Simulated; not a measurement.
**Kick test of a cell of IrPt**

It was reached by relaxing an invented guess, and it needn't be the stable form of this composition.

Theory: DFT PBE, scalar-relativistic, plane waves, PAW. Plane waves to 420 eV, a k mesh through Γ of 24×24×12 on the computed 2-atom cell and Gaussian smearing (0.10 eV); no spin polarisation.

The cell below (2 atoms, space group P-6m2 (No. 187)) is relaxed within its symmetry.

```yaml
crystal:
  lattice:
    - [2.77024, 0.00000, 0.00000]
    - [-1.38512, 2.39910, 0.00000]
    - [0.00000, 0.00000, 4.55616]
  atoms:
    - { symbol: Ir, position: [0.00000, 0.00000, 0.00000] }
    - { symbol: Pt, position: [0.66667, 0.33333, 0.50000] }
```

For the test a repeat of it with 8 atoms (edges 4.56, 5.54, 5.54 Å) was strained at random (σ = 1.5 % a component), the atoms were moved at random (σ = 0.05 Å), and all was relaxed again on a coarse 6×6×6 mesh (in the run’s order of axes) with 0.20 eV smearing, with no symmetry imposed.

Spin–orbit coupling, which can matter for Ir and Pt, is left out.

Q: What happens?

A: It returns, within 1 meV/atom of the unmoved cell on that mesh and with the same symmetry when read at 0.1 Å. No instability shows in this cell; modes of other wave vectors, which need another repeat, aren't tested. Another cell of IrPt relaxed alike, in R-3m (a Materials Project cell), lies 90 meV/atom lower, so this cell isn't the stable form at this level.

Wall-clock times, where recorded: PBE single point (8 atoms), 8.1 s; PBE cell relaxation (3 runs, 2 to 8 atoms), 47 s to 4.4 min each. They ran on one thread of AMD EPYC 9R45 (Zen 5). Launch command: `dft run input.yaml --threads 1 --pin off --max-ram 2560MiB --backend cpu --events-out ev --progress --plain --runs-dir out`. This isn't a like-for-like benchmark. The hosts were shared, and the program was a development build.
